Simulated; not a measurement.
# TiRu: stiffness from strained cells

How stiff is the crystal, and how unevenly? Runs: reference run (LAPW); ions clamped (LAPW). Companion runs by PAW are cited.

Program: an electronic-structure code. Level of theory: DFT PBEsol, all-electron LAPW, scalar-relativistic unless said. These are calculated values, not measurements.

2 further runs of the same task are left out: 2 set aside as unsound or not needed.

## (1) The starting structure

The structure is cubic, space group Pm-3m (No. 221). Conventional cell: a = 3.046 Å, b = 3.046 Å, c = 3.046 Å, α = 90.00°, β = 90.00°, γ = 90.00°. Ti (site symmetry m-3m) has 8 Ru at 2.64 Å as nearest neighbours. Around Ru (site symmetry m-3m) lie 8 Ti at 2.64 Å.

Structure file:

```cif
data_structure
_symmetry_space_group_name_H-M 'Pm-3m'
_symmetry_Int_Tables_number 221
_cell_length_a 3.0459
_cell_length_b 3.0459
_cell_length_c 3.0459
_cell_angle_alpha 90.000
_cell_angle_beta 90.000
_cell_angle_gamma 90.000
_cell_volume 28.26
loop_
_atom_site_label
_atom_site_type_symbol
_atom_site_symmetry_multiplicity
_atom_site_Wyckoff_symbol
_atom_site_fract_x
_atom_site_fract_y
_atom_site_fract_z
_atom_site_occupancy
Ti1 Ti 1 b 0.50000 0.50000 0.50000 1
Ru1 Ru 1 a 0.00000 0.00000 0.00000 1
```

Cartesian axes are those of the input's lattice vectors. The structure goes back to a database entry.

## (2) Reference run, LAPW

input.yaml

```yaml
crystal:
  lattice:
    - [3.04589944142, 0.0, 0.0]
    - [0.0, 3.04589944142, 0.0]
    - [0.0, 0.0, 3.04589944142]
  atoms:
    - { symbol: Ti, position: [0.5, 0.5, 0.5] }
    - { symbol: Ru, position: [0.0, 0.0, 0.0] }
kpoints:
  mp_grid: { grid: [16, 16, 16] }
scf:
  occupations: { method: fermi_dirac, width: 0.05 }
hamiltonian:
  xc: pbesol
  pseudopotentials: { kind: all_electron, lapw: { basis_error: 0.001 } }
elastic:
  mode: relaxed_ion
  stencil: two_point
  amplitude: 0.003
```

Run with:

```console
$ dft run input.yaml --threads 1 --pin off --max-ram 2560MiB --backend cpu --events-out ev --progress --plain --runs-dir out
```

The log of the run:

```text
LAPW: plane waves up to 8.736 Å⁻¹, error target 1.0e-3 eV per atom; small_component_spin mean_spin; Ti in spheres of 1.255 Å, 12 of its electrons in bands, Dirac shells []; Ru in spheres of 1.304 Å, 32 of its electrons in bands, Dirac shells [] (how accurate: hamiltonian.pseudopotentials.lapw.basis_error, Limitations)
Engine: dft
Pseudopotentials: kind: all_electron
Pseudopotential: Ti, LAPW, valence charge 12, lapw/all_electron/scalar/gaussian/Ti, Koelling and Harmon's equation, gaussian nucleus
Pseudopotential: Ru, LAPW, valence charge 32, lapw/all_electron/scalar/gaussian/Ru, Koelling and Harmon's equation, gaussian nucleus
Functional definition: PBEsol
  exchange = pbesol_x
  correlation = pbesol_c
Crystal: 2 atoms, lattice volume = 28.258 Å³
Basis set: ecut = 290.770439671067 eV, 305 PW (Γ), exchange–correlation at level 2
Bands: 27, of which v1, the nominal top of the filled ones, is band 22 counted from 1 (21 counted from 0)
Symmetry: 48 space group operations
Space group: Pm-3m (ITA 221), of the structure as read, at distance tolerance 3.0e-5 Å
k-points: 165 of 4096
Non-local potential: Ti, projectors of the file, none
Non-local potential: Ru, projectors of the file, none
Initial density: superposition of atomic densities (chi_scale 0.1, normalization cell, long waves kept (reshape's long-wave potential 0.00 eV rms))
Initial wavefunctions: plane waves of lowest kinetic energy (no species holds an atomic orbital)
Functional: x = pbesol(κ = 0.804, μ = 0.12345679012345678), c = pbesol(β = 0.046)
iter 1 solved again at ethr=4.16e-3 eV; its pass at ethr=1.00e-1 eV (dr2=1.83e0 eV) is discarded
SCF iter   1: F=—  HF=-146443.421381 eV  |F-HF|=—  |Δ(HF+E_count)|=         —  Δρ=7.45e-2  dr2=1.83e0  ethr=4.16e-3  ⟨swp⟩=2.0  Hψ=28089  notcnv=0
preconditioner: auto → Kerker (q_TF=auto, 2.937 Å⁻¹)  [metal: Δε(μ)=0.031 eV  Ē_g=5.220 eV  σ=0.050 eV  W_gap=0.15  n_scr=18 (ndim 8)  ℏωp=24.2 eV  f_vac=0.000  D(μ)=0.45/eV (n_scr^D=0)]
SCF iter   2: F=—  HF=-146443.892844 eV  |F-HF|=—  |Δ(HF+E_count)|=   4.71e-1  Δρ=1.00e-1  dr2=5.00e0  ethr=4.16e-3  ⟨swp⟩=2.2  Hψ=13060  notcnv=0  recentre
SCF iter   3: F=—  HF=-146442.264956 eV  |F-HF|=—  |Δ(HF+E_count)|=    1.63e0  Δρ=3.13e-2  dr2=2.65e-1  ethr=4.16e-3  ⟨swp⟩=2.0  Hψ=12872  notcnv=0
iter 4 solved again at ethr=4.89e-5 eV; its pass at ethr=6.02e-4 eV (dr2=2.15e-2 eV) is discarded
SCF iter   4: F=—  HF=-146442.105917 eV  |F-HF|=—  |Δ(HF+E_count)|=   1.59e-1  Δρ=9.24e-3  dr2=2.15e-2  ethr=4.89e-5  ⟨swp⟩=2.0  Hψ=23289  notcnv=0  defer=1
SCF iter   5: F=—  HF=-146442.104959 eV  |F-HF|=—  |Δ(HF+E_count)|=         —  Δρ=4.75e-3  dr2=7.91e-3  ethr=4.89e-5  ⟨swp⟩=2.0  Hψ=13390  notcnv=0
the basis was enlarged: its passes take 330.5 KiB over the memory plan, 1 of 1 planned eigensolver slots
SCF iter   6: F=—  HF=-146442.104296 eV  |F-HF|=—  |Δ(HF+E_count)|=   6.62e-4  Δρ=1.71e-3  dr2=1.18e-3  ethr=1.80e-5  ⟨swp⟩=2.0  Hψ=13356  notcnv=0
SCF iter   7: F=—  HF=-146442.104150 eV  |F-HF|=—  |Δ(HF+E_count)|=   1.47e-4  Δρ=5.00e-4  dr2=9.77e-5  ethr=2.67e-6  ⟨swp⟩=2.0  Hψ=13388  notcnv=0
SCF iter   8: F=—  HF=-146442.104128 eV  |F-HF|=—  |Δ(HF+E_count)|=   2.13e-5  Δρ=4.28e-4  dr2=9.00e-5  ethr=2.22e-7  ⟨swp⟩=2.0  Hψ=13386  notcnv=0
SCF iter   9: F=—  HF=-146442.104109 eV  |F-HF|=—  |Δ(HF+E_count)|=   1.91e-5  Δρ=1.61e-4  dr2=1.26e-5  ethr=2.05e-7  ⟨swp⟩=2.0  Hψ=13386  notcnv=0
SCF iter  10: F=—  HF=-146442.104107 eV  |F-HF|=—  |Δ(HF+E_count)|=   2.46e-6  Δρ=4.49e-5  dr2=9.17e-7  ethr=2.87e-8  ⟨swp⟩=2.0  Hψ=13386  notcnv=0
SCF iter  11: F=—  HF=-146442.104107 eV  |F-HF|=—  |Δ(HF+E_count)|=   1.97e-7  Δρ=6.33e-6  dr2=1.32e-8  ethr=2.08e-9  ⟨swp⟩=2.0  Hψ=13386  notcnv=0
SCF iter  12: F=—  HF=-146442.104107 eV  |F-HF|=—  |Δ(HF+E_count)|=   3.03e-9  Δρ=2.03e-6  dr2=1.73e-9  ethr=3.00e-11  ⟨swp⟩=2.0  Hψ=13386  notcnv=0
SCF iter  13: F=—  HF=-146442.104107 eV  |F-HF|=—  |Δ(HF+E_count)|=  3.20e-10  Δρ=5.51e-7  dr2=1.23e-10  ethr=7.69e-12 (applied; sched 3.94e-12)  ⟨swp⟩=2.0  Hψ=13386  notcnv=0
SCF iter  14: F=—  HF=-146442.104107 eV  |F-HF|=—  |Δ(HF+E_count)|=  5.82e-11  Δρ=1.33e-7  dr2=8.58e-12  ethr=7.69e-12 (applied; sched 1.00e-12)  ⟨swp⟩=2.0  Hψ=13386  notcnv=0
SCF iter  15: F=—  HF=-146442.104107 eV  |F-HF|=—  |Δ(HF+E_count)|=  2.33e-10  Δρ=6.44e-8  dr2=2.20e-12  ethr=7.69e-12 (applied; sched 1.00e-12)  ⟨swp⟩=2.0  Hψ=13386  notcnv=0
SCF iter  16: F=-146442.104107 eV  HF=-146442.104107 eV  |F-HF|=2.91e-11  |Δ(HF+E_count)|=  2.62e-10  Δρ=1.57e-8  dr2=1.57e-14  ethr=7.69e-12 (applied; sched 1.00e-12)  ⟨swp⟩=2.0  Hψ=13386  notcnv=0
SCF 1 converged in 16 iterations: F = -146442.104107 eV  dr2 = 1.57e-14
Crystal: 2 atoms, lattice volume = 28.174 Å³
Basis set: ecut = 291.3534382902382 eV, 305 PW (Γ), exchange–correlation at level 2
Symmetry: 16 space group operations
k-points: 405 of 4096
Initial density: handed on by an earlier stage of this run
Initial wavefunctions: plane waves of lowest kinetic energy (no species holds an atomic orbital; no wavefunctions were taken with the density)
iter 1 solved again at ethr=9.62e-8 eV; its pass at ethr=1.00e-1 eV (dr2=4.23e-5 eV) is discarded
SCF iter   1: F=—  HF=-146442.103784 eV  |F-HF|=—  |Δ(HF+E_count)|=         —  Δρ=2.97e-4  dr2=4.20e-5  ethr=9.62e-8  ⟨swp⟩=5.0  Hψ=91307  notcnv=0
preconditioner: auto → Kerker (q_TF=auto, 2.939 Å⁻¹)  [metal: Δε(μ)=0.012 eV  Ē_g=4.998 eV  σ=0.050 eV  W_gap=0.06  n_scr=18 (ndim 8)  ℏωp=24.2 eV  f_vac=0.000  D(μ)=0.61/eV (n_scr^D=0)]
SCF iter   2: F=—  HF=-146442.103795 eV  |F-HF|=—  |Δ(HF+E_count)|=   1.09e-5  Δρ=3.90e-4  dr2=7.29e-5  ethr=9.54e-8  ⟨swp⟩=2.0  Hψ=32868  notcnv=0
SCF iter   3: F=—  HF=-146442.103774 eV  |F-HF|=—  |Δ(HF+E_count)|=   2.08e-5  Δρ=1.52e-4  dr2=1.11e-5  ethr=9.54e-8  ⟨swp⟩=2.0  Hψ=32864  notcnv=0
SCF iter   4: F=—  HF=-146442.103772 eV  |F-HF|=—  |Δ(HF+E_count)|=   2.01e-6  Δρ=6.40e-5  dr2=1.84e-6  ethr=2.51e-8  ⟨swp⟩=2.0  Hψ=32863  notcnv=0
iter 5 solved again at ethr=2.65e-10 eV; its pass at ethr=4.18e-9 eV (dr2=1.17e-7 eV) is discarded
SCF iter   5: F=—  HF=-146442.103771 eV  |F-HF|=—  |Δ(HF+E_count)|=   4.65e-7  Δρ=1.71e-5  dr2=1.17e-7  ethr=2.65e-10  ⟨swp⟩=2.0  Hψ=55198  notcnv=0
SCF iter   6: F=—  HF=-146442.103771 eV  |F-HF|=—  |Δ(HF+E_count)|=   4.45e-8  Δρ=3.96e-6  dr2=3.70e-9  ethr=2.65e-10  ⟨swp⟩=2.8  Hψ=33416  notcnv=0
SCF iter   7: F=—  HF=-146442.103771 eV  |F-HF|=—  |Δ(HF+E_count)|=  6.98e-10  Δρ=2.46e-6  dr2=3.23e-9  ethr=8.41e-12  ⟨swp⟩=2.1  Hψ=32923  notcnv=0
SCF iter   8: F=—  HF=-146442.103771 eV  |F-HF|=—  |Δ(HF+E_count)|=  5.24e-10  Δρ=6.91e-7  dr2=2.50e-10  ethr=7.69e-12 (applied; sched 7.34e-12)  ⟨swp⟩=2.0  Hψ=32864  notcnv=0
SCF iter   9: F=—  HF=-146442.103771 eV  |F-HF|=—  |Δ(HF+E_count)|=  2.62e-10  Δρ=8.65e-8  dr2=3.33e-12  ethr=7.69e-12 (applied; sched 1.00e-12)  ⟨swp⟩=2.0  Hψ=32864  notcnv=0
SCF iter  10: F=—  HF=-146442.103771 eV  |F-HF|=—  |Δ(HF+E_count)|=  1.75e-10  Δρ=4.70e-8  dr2=1.20e-12  ethr=7.69e-12 (applied; sched 1.00e-12)  ⟨swp⟩=2.0  Hψ=32864  notcnv=0
SCF iter  11: F=-146442.103771 eV  HF=-146442.103771 eV  |F-HF|=1.16e-10  |Δ(HF+E_count)|=    0.00e0  Δρ=8.79e-9  dr2=2.10e-14  ethr=7.69e-12 (applied; sched 1.00e-12)  ⟨swp⟩=2.0  Hψ=32864  notcnv=0
SCF 2 converged in 11 iterations: F = -146442.103771 eV  dr2 = 2.10e-14
Crystal: 2 atoms, lattice volume = 28.343 Å³
Basis set: ecut = 290.1903487776158 eV, 305 PW (Γ), exchange–correlation at level 2
iter 1 solved again at ethr=1.19e-7 eV; its pass at ethr=1.00e-1 eV (dr2=5.24e-5 eV) is discarded
SCF iter   1: F=—  HF=-146442.103759 eV  |F-HF|=—  |Δ(HF+E_count)|=         —  Δρ=2.96e-4  dr2=4.25e-5  ethr=1.19e-7  ⟨swp⟩=4.9  Hψ=90739  notcnv=0
preconditioner: auto → Kerker (q_TF=auto, 2.936 Å⁻¹)  [metal: Δε(μ)=0.012 eV  Ē_g=4.968 eV  σ=0.050 eV  W_gap=0.06  n_scr=18 (ndim 8)  ℏωp=24.2 eV  f_vac=0.000  D(μ)=0.61/eV (n_scr^D=0)]
SCF iter   2: F=—  HF=-146442.103770 eV  |F-HF|=—  |Δ(HF+E_count)|=   1.18e-5  Δρ=3.95e-4  dr2=7.57e-5  ethr=9.66e-8  ⟨swp⟩=2.0  Hψ=32868  notcnv=0
SCF iter   3: F=—  HF=-146442.103749 eV  |F-HF|=—  |Δ(HF+E_count)|=   2.15e-5  Δρ=1.52e-4  dr2=1.12e-5  ethr=9.66e-8  ⟨swp⟩=2.0  Hψ=32862  notcnv=0
SCF iter   4: F=—  HF=-146442.103747 eV  |F-HF|=—  |Δ(HF+E_count)|=   2.01e-6  Δρ=6.33e-5  dr2=1.84e-6  ethr=2.54e-8  ⟨swp⟩=2.0  Hψ=32864  notcnv=0
iter 5 solved again at ethr=2.69e-10 eV; its pass at ethr=4.18e-9 eV (dr2=1.18e-7 eV) is discarded
SCF iter   5: F=—  HF=-146442.103746 eV  |F-HF|=—  |Δ(HF+E_count)|=   4.50e-7  Δρ=1.72e-5  dr2=1.19e-7  ethr=2.69e-10  ⟨swp⟩=2.0  Hψ=55196  notcnv=0
SCF iter   6: F=—  HF=-146442.103746 eV  |F-HF|=—  |Δ(HF+E_count)|=   4.90e-8  Δρ=4.08e-6  dr2=4.13e-9  ethr=2.69e-10  ⟨swp⟩=2.8  Hψ=33405  notcnv=0
SCF iter   7: F=—  HF=-146442.103746 eV  |F-HF|=—  |Δ(HF+E_count)|=   1.63e-9  Δρ=2.51e-6  dr2=3.38e-9  ethr=9.38e-12  ⟨swp⟩=2.1  Hψ=32892  notcnv=0
SCF iter   8: F=—  HF=-146442.103746 eV  |F-HF|=—  |Δ(HF+E_count)|=  7.28e-10  Δρ=7.15e-7  dr2=2.70e-10  ethr=7.69e-12 (applied; sched 7.69e-12)  ⟨swp⟩=2.0  Hψ=32866  notcnv=0
SCF iter   9: F=—  HF=-146442.103746 eV  |F-HF|=—  |Δ(HF+E_count)|=  1.75e-10  Δρ=1.02e-7  dr2=5.12e-12  ethr=7.69e-12 (applied; sched 1.00e-12)  ⟨swp⟩=2.0  Hψ=32863  notcnv=0
SCF iter  10: F=—  HF=-146442.103746 eV  |F-HF|=—  |Δ(HF+E_count)|=  1.16e-10  Δρ=4.10e-8  dr2=8.95e-13  ethr=7.69e-12 (applied; sched 1.00e-12)  ⟨swp⟩=2.0  Hψ=32863  notcnv=0
SCF iter  11: F=-146442.103746 eV  HF=-146442.103746 eV  |F-HF|=1.75e-10  |Δ(HF+E_count)|=  1.16e-10  Δρ=1.20e-8  dr2=5.46e-14  ethr=7.69e-12 (applied; sched 1.00e-12)  ⟨swp⟩=2.0  Hψ=32863  notcnv=0
SCF 3 converged in 11 iterations: F = -146442.103746 eV  dr2 = 5.46e-14
Basis set: ecut = 290.7708758275443 eV, 305 PW (Γ), exchange–correlation at level 2
Symmetry: 8 space group operations
k-points: 657 of 4096
iter 1 solved again at ethr=5.29e-8 eV; its pass at ethr=1.00e-1 eV (dr2=2.33e-5 eV) is discarded
SCF iter   1: F=—  HF=-146442.104044 eV  |F-HF|=—  |Δ(HF+E_count)|=         —  Δρ=2.58e-4  dr2=1.81e-5  ethr=5.29e-8  ⟨swp⟩=5.1  Hψ=149524  notcnv=0
preconditioner: auto → Kerker (q_TF=auto, 2.937 Å⁻¹)  [metal: Δε(μ)=0.018 eV  Ē_g=4.983 eV  σ=0.050 eV  W_gap=0.09  n_scr=18 (ndim 8)  ℏωp=24.2 eV  f_vac=0.000  D(μ)=0.61/eV (n_scr^D=0)]
SCF iter   2: F=—  HF=-146442.104038 eV  |F-HF|=—  |Δ(HF+E_count)|=   5.67e-6  Δρ=1.66e-4  dr2=7.76e-6  ethr=4.12e-8  ⟨swp⟩=2.0  Hψ=53307  notcnv=0
iter 3 solved again at ethr=1.25e-9 eV; its pass at ethr=1.76e-8 eV (dr2=5.51e-7 eV) is discarded
SCF iter   3: F=—  HF=-146442.104035 eV  |F-HF|=—  |Δ(HF+E_count)|=   3.16e-6  Δρ=4.28e-5  dr2=5.52e-7  ethr=1.25e-9  ⟨swp⟩=2.0  Hψ=89533  notcnv=0
SCF iter   4: F=—  HF=-146442.104036 eV  |F-HF|=—  |Δ(HF+E_count)|=   4.14e-7  Δρ=6.36e-5  dr2=2.01e-6  ethr=1.25e-9  ⟨swp⟩=2.0  Hψ=53316  notcnv=0  recentre
SCF iter   5: F=—  HF=-146442.104035 eV  |F-HF|=—  |Δ(HF+E_count)|=   5.40e-7  Δρ=5.35e-6  dr2=6.62e-9  ethr=1.25e-9  ⟨swp⟩=2.0  Hψ=53307  notcnv=0
SCF iter   6: F=—  HF=-146442.104035 eV  |F-HF|=—  |Δ(HF+E_count)|=  4.66e-10  Δρ=1.47e-6  dr2=2.71e-10  ethr=1.51e-11  ⟨swp⟩=2.0  Hψ=53311  notcnv=0
SCF iter   7: F=—  HF=-146442.104035 eV  |F-HF|=—  |Δ(HF+E_count)|=  6.98e-10  Δρ=7.51e-7  dr2=6.05e-11  ethr=7.69e-12 (applied; sched 1.00e-12)  ⟨swp⟩=2.0  Hψ=53307  notcnv=0
SCF iter   8: F=—  HF=-146442.104035 eV  |F-HF|=—  |Δ(HF+E_count)|=  2.62e-10  Δρ=2.97e-7  dr2=1.09e-11  ethr=7.69e-12 (applied; sched 1.00e-12)  ⟨swp⟩=2.0  Hψ=53307  notcnv=0
SCF iter   9: F=—  HF=-146442.104035 eV  |F-HF|=—  |Δ(HF+E_count)|=  3.78e-10  Δρ=3.04e-8  dr2=1.65e-13  ethr=7.69e-12 (applied; sched 1.00e-12)  ⟨swp⟩=2.0  Hψ=53307  notcnv=0
SCF iter  10: F=-146442.104035 eV  HF=-146442.104035 eV  |F-HF|=2.91e-11  |Δ(HF+E_count)|=  1.46e-10  Δρ=8.78e-9  dr2=1.28e-14  ethr=7.69e-12 (applied; sched 1.00e-12)  ⟨swp⟩=2.0  Hψ=53307  notcnv=0
SCF 4 converged in 10 iterations: F = -146442.104035 eV  dr2 = 1.28e-14
iter 1 solved again at ethr=4.86e-8 eV; its pass at ethr=1.00e-1 eV (dr2=2.14e-5 eV) is discarded
SCF iter   1: F=—  HF=-146442.104044 eV  |F-HF|=—  |Δ(HF+E_count)|=         —  Δρ=2.58e-4  dr2=1.81e-5  ethr=4.86e-8  ⟨swp⟩=5.1  Hψ=149770  notcnv=0
SCF iter   2: F=—  HF=-146442.104038 eV  |F-HF|=—  |Δ(HF+E_count)|=   5.67e-6  Δρ=1.66e-4  dr2=7.75e-6  ethr=4.12e-8  ⟨swp⟩=2.0  Hψ=53307  notcnv=0
iter 3 solved again at ethr=1.25e-9 eV; its pass at ethr=1.76e-8 eV (dr2=5.51e-7 eV) is discarded
SCF iter   3: F=—  HF=-146442.104035 eV  |F-HF|=—  |Δ(HF+E_count)|=   3.16e-6  Δρ=4.28e-5  dr2=5.51e-7  ethr=1.25e-9  ⟨swp⟩=2.0  Hψ=89533  notcnv=0
SCF iter   4: F=—  HF=-146442.104036 eV  |F-HF|=—  |Δ(HF+E_count)|=   4.11e-7  Δρ=6.34e-5  dr2=2.00e-6  ethr=1.25e-9  ⟨swp⟩=2.0  Hψ=53317  notcnv=0  recentre
SCF iter   5: F=—  HF=-146442.104035 eV  |F-HF|=—  |Δ(HF+E_count)|=   5.37e-7  Δρ=5.35e-6  dr2=6.64e-9  ethr=1.25e-9  ⟨swp⟩=2.0  Hψ=53307  notcnv=0
SCF iter   6: F=—  HF=-146442.104035 eV  |F-HF|=—  |Δ(HF+E_count)|=  7.86e-10  Δρ=1.48e-6  dr2=2.75e-10  ethr=1.51e-11  ⟨swp⟩=2.0  Hψ=53309  notcnv=0
SCF iter   7: F=—  HF=-146442.104035 eV  |F-HF|=—  |Δ(HF+E_count)|=  6.69e-10  Δρ=7.53e-7  dr2=6.08e-11  ethr=7.69e-12 (applied; sched 1.00e-12)  ⟨swp⟩=2.0  Hψ=53307  notcnv=0
SCF iter   8: F=—  HF=-146442.104035 eV  |F-HF|=—  |Δ(HF+E_count)|=  1.16e-10  Δρ=2.95e-7  dr2=1.07e-11  ethr=7.69e-12 (applied; sched 1.00e-12)  ⟨swp⟩=2.0  Hψ=53307  notcnv=0
SCF iter   9: F=—  HF=-146442.104035 eV  |F-HF|=—  |Δ(HF+E_count)|=  8.73e-11  Δρ=3.04e-8  dr2=1.64e-13  ethr=7.69e-12 (applied; sched 1.00e-12)  ⟨swp⟩=2.0  Hψ=53307  notcnv=0
SCF iter  10: F=-146442.104035 eV  HF=-146442.104035 eV  |F-HF|=2.91e-11  |Δ(HF+E_count)|=  1.75e-10  Δρ=8.80e-9  dr2=1.25e-14  ethr=7.69e-12 (applied; sched 1.00e-12)  ⟨swp⟩=2.0  Hψ=53307  notcnv=0
SCF 5 converged in 10 iterations: F = -146442.104035 eV  dr2 = 1.25e-14
SCF converged after 16 iterations
Free energy (F): -146442.104107 eV
Harris-Foulkes:  -146442.104107 eV  (|F-HF|=2.91e-11)
Internal energy: -146442.099246 eV  (E = F + TS)
E sigma→0 (E₀):  -146442.101676 eV
Entropy (-TS):   -0.004860 eV (-2.430 meV/atom)
Fermi energy:    20.975876 eV
--- Per-component energies (eV) ---
  E_band       = -5180.252283
  E_kinetic    = 151566.820017
  E_xc         = -4701.410990
  E_electrostatic = -293307.508273  (all electrons and nuclei)
  E_smearing   = -0.004860  (= −TS)
  E_closure    = 0.000000  (closes the sum)
  E_atoms      = -146423.201134  (free atoms, spherical and without spin; not in F)
  Σ components = -146442.104107   (vs F -146442.104107, Δ=0.00e0)
  Basis errors (estimates in eV, not in F): energy 2.2e-4 per atom: plane waves 1.8e-4 (9.7e-5 summed), levels above the bands 1.9e-33, relativity 2.0e-8, radial functions 3.7e-5, core shells 1.5e-6; eigenvalues (radial functions only) 1.1e-6; not estimated: angular momenta, meshes, grids; target (lapw.basis_error) 1.0e-3; muffin-tin radii Ti 1.255 Å, Ru 1.304 Å
--- Forces (eV/Å), atoms counted from 1 ---
  atom   1  Ti    -0.00000000     0.00000000     0.00000000
  atom   2  Ru    -0.00000000     0.00000000    -0.00000000
  max |Σ_I F_I| component: 8.81e-30 eV/Å
--- Stress (GPa, compression-positive) ---
       -0.027953       0.000000       0.000000
        0.000000      -0.027953       0.000000
        0.000000       0.000000      -0.027953
  P = ⅓ Tr σ = -0.0280 GPa (-0.280 kbar)
--- Band table (eV; the first three rows and the last of 165) ---
  k-point 0: bands = ["-422.1767", "-422.1767", "-422.1767", "-248.5541", "-248.5541", "-248.5022", "-248.5022", "-248.5022", "-51.6458", "-35.8678", "-21.6185", "-21.6185", "-21.6185", "-12.1036", "-12.1036", "-12.1036", "13.6522", "15.8601", "15.8601", "19.4445", "19.4445", "19.4445", "22.5271", "22.5271", "24.3308", "24.3308", "24.3308"]
  k-point 1: bands = ["-422.1767", "-422.1767", "-422.1767", "-248.5541", "-248.5541", "-248.5022", "-248.5022", "-248.5022", "-51.6453", "-35.8671", "-21.6241", "-21.6177", "-21.6177", "-12.1143", "-12.1037", "-12.1037", "13.7356", "15.8999", "15.9229", "19.4308", "19.4308", "19.4718", "22.4491", "22.5550", "24.1752", "24.1752", "24.2865"]
  k-point 2: bands = ["-422.1767", "-422.1767", "-422.1767", "-248.5541", "-248.5541", "-248.5022", "-248.5022", "-248.5022", "-51.6439", "-35.8652", "-21.6401", "-21.6152", "-21.6152", "-12.1447", "-12.1042", "-12.1042", "13.9803", "16.0176", "16.1045", "19.3937", "19.3937", "19.5524", "22.2235", "22.6348", "23.7783", "23.7783", "24.1579"]
  k-point 164: bands = ["-422.1767", "-422.1767", "-422.1767", "-248.5541", "-248.5541", "-248.5022", "-248.5022", "-248.5022", "-51.6087", "-35.7965", "-21.7436", "-21.7436", "-21.7436", "-12.3295", "-12.3295", "-12.3295", "17.4482", "17.4482", "17.4482", "19.4927", "19.4927", "19.4927", "21.5652", "21.5652", "23.9736", "23.9736", "30.8409"]
--- Elastic constants: 2 strain directions × 2 members + reference (group order 48) ---
  dense FFT box of the reference and of every strained cell: 18×18×18
  strains applied: 11, 23; error gains: componentwise 1.00 (the most a stress slope's error grows in a printed constant), spectral 1.73 (1 for all six strains in a standard setting)
  C = ∂σ_k/∂η_j (tension-positive GPa; Voigt order 11 22 33 23 13 12):
       438.279    130.807    130.807     -0.000     -0.000     -0.000
       130.807    438.279    130.807     -0.000     -0.000     -0.000
       130.807    130.807    438.279     -0.000     -0.000     -0.000
        -0.000      0.000      0.000     90.283      0.000      0.000
         0.000      0.000     -0.000      0.000     90.283      0.000
         0.000     -0.000     -0.000      0.000      0.000     90.283
  reference stress σ⁰ (GPa):      0.028      0.028      0.028      0.000      0.000     -0.000
  no Pulay correction (none for the plane-wave cutoff is built on LAPW): the batch's stresses and constants are at fixed plane waves
  C* (energy form; C + prestress term) asymmetry max|C*_kj − C*_jk| = 2.842e-14 GPa — a small one proves nothing (zero by symmetry where the batch's group is 432, −43m or m−3m); a large one is finite-difference/SCF noise where every solve meets its electron count
  moduli (Voigt/Reuss/Hill, GPa): K = 233.30/233.30/233.30   G = 115.66/108.14/111.90   E = 289.43   ν = 0.293
  mechanically stable: yes (min eigenvalue of sym C = 90.28 GPa)
  where every solve meets its electron count the energy-path curvature estimates C_jj along a normal strain and C_jj − ¼(σ⁰_aa + σ⁰_bb) along a shear (ab), closely only under elastic.basis: deformed
  strain η (Voigt 11):  stress-route row diagonal C_11 = 438.28 GPa, energy-path curvature d²(F+E_count)/dδ²/Ω₀ = 438.24 GPa
         δ    σ_11 (GPa)             F (eV)   n_scf  n_hpsi   n_pw
    -3.000e-3      -1.3000     -146442.1037712      11  448717    328   relax 0 steps, max|allowed force component| 0.00e0 eV/Å
     3.000e-3       1.3297     -146442.1037464      11  448097    328   relax 0 steps, max|allowed force component| 5.32e-30 eV/Å
  strain η (Voigt 23):  stress-route row diagonal C_44 = 90.28 GPa, energy-path curvature d²(F+E_count)/dδ²/Ω₀ = 90.26 GPa
         δ    σ_23 (GPa)             F (eV)   n_scf  n_hpsi   n_pw
    -3.000e-3      -0.2708     -146442.1040350      10  674848    328   relax 0 steps, max|allowed force component| 4.73e-30 eV/Å
     3.000e-3       0.2708     -146442.1040350      10  675071    328   relax 0 steps, max|allowed force component| 9.86e-31 eV/Å
```

Run time: 10 min. Hardware: 1 thread of Arm Neoverse V1, shared host; peak memory 1.9 GiB.

C in GPa (Voigt order xx, yy, zz, yz, xz, xy):

```
438.3 130.8 130.8   0.0   0.0   0.0
130.8 438.3 130.8   0.0   0.0   0.0
130.8 130.8 438.3   0.0   0.0   0.0
  0.0   0.0   0.0  90.3   0.0   0.0
  0.0   0.0   0.0   0.0  90.3   0.0
  0.0   0.0   0.0   0.0   0.0  90.3
```

[end of part 1 of 2]
